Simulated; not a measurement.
## NbRh: what symmetry allows forces and stress to be

```xyz
2
Lattice="2.8420 0.0000 0.0000 0.0000 2.8420 0.0000 0.0000 0.0000 3.8090" Properties=species:S:1:pos:R:3 pbc="T T T"
Nb    0.0000    0.0000    0.0900
Rh    1.4210    1.4210    1.9045
```

Method: DFT PBEsol, scalar-relativistic, plane waves, PAW.

Cutoff 420 eV; k points 14×14×10 on the computed 2-atom cell (Γ-centred); Gaussian smearing, width 0.10 eV; no spin polarisation.

This distorted cell has space group P4mm, with 8 operations.

Task: Without a calculation: in which directions can each atom feel a force?

Result: A force must be left unchanged by every operation that keeps its atom in place, so it lies in the space that those operations leave fixed. Atoms that the group maps onto each other feel forces of one size.
```tsv
atom	site symmetry	operations at the site	equivalent to atom	allowed force (Cartesian)
Nb1	4mm	8	1	along (0.00, 0.00, 1.00)
Rh2	4mm	8	2	along (0.00, 0.00, 1.00)
```

That leaves 2 independent force components of 6, tied by 1 condition that the forces sum to zero, so 1 remains. A relaxation in this cell that keeps the symmetry moves the atoms in these directions alone.

Task: And the stress tensor?

Result: It must be invariant under the point group, which leaves 2 independent components: yz, xz, xy vanish; xx = yy.

Task: Do the computed values obey this?

Result: Yes. Forces (eV/Å):
```
Nb1  0.000  0.000 -0.786
Rh2  0.000  0.000  0.786
```

Stress (GPa, compression positive, xx yy zz yz xz xy): -0.23 -0.23 0.80 0.00 0.00 0.00. The program imposes the same operations on density, forces and stress, so this confirms the analysis and is no independent test of the calculation.

The PBEsol single point behind this (2 atoms in its input) needed 25 s on one thread (processor not recorded). Command: `dft run input.yaml --threads 1 --pin off --max-ram 1331MiB --backend cpu --events-out ev --progress --plain --runs-dir out`. The program was a development build.
